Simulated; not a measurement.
TiRh under changes of volume

One of the cells (15.116 Å³/atom); the others are scaled copies at fixed shape and fractional positions:

```
Rh Ti
1.0
     3.11520    0.00000    0.00000
     0.00000    3.11520    0.00000
     0.00000    0.00000    3.11520
Rh Ti
1 1
Direct
  0.00000 0.00000 0.00000
  0.50000 0.50000 0.50000
```

The cell comes from a database or a generator and needn't be the stable form of this composition.

```yaml
Program: an electronic-structure code
Functional: PBEsol
Potentials_or_basis: all-electron LAPW, scalar-relativistic
Cutoff: 263 eV (chosen from the basis error)
Basis_error_allowed: 0.001 eV/atom
k_mesh: 9 × 9 × 9
Occupations: fermi-dirac, width 0.05 eV
Spin: no spin polarisation
```

```tsv
volume (Å³/atom)	energy over the lowest point (meV/atom)	pressure (GPa)
14.209	?	?
14.511	0.00	-0.3
14.813	4.51	-4.4
15.116	16.29	-8.0
15.418	34.55	-11.2
15.720	58.60	-14.1
16.023	87.80	-16.7
```

What does the run at 14.209 Å³/atom give?

Energy over the lowest point 3.62 meV/atom; pressure 4.2 GPa.

Worked out: A Birch-Murnaghan fit of order 3 (a polynomial in V^(-2/3)) to the other rows has its minimum at 14.49 Å³/atom, just outside them, with B0 = V·E''(V) = 210 GPa and B' = 4.7. It gives 3.71 meV/atom at 14.209 Å³/atom, against the run's 3.62, and -dE/dV = 4.3 GPa, against 4.2.

Energies are extrapolated to zero smearing.

Timing: 7 timed runs behind this (PBEsol single point; inputs of 2 atoms) took 6.4 to 7.3 s of wall time each (median 7.1 s), on one thread of AMD EPYC 7R43 (Zen 3). Launch command: `dft run input.yaml --threads 1 --pin off --max-ram 3072MiB --backend cpu --events-out ev --progress --plain --runs-dir out`. The hosts were shared, so the times are rough. The program was a development build.
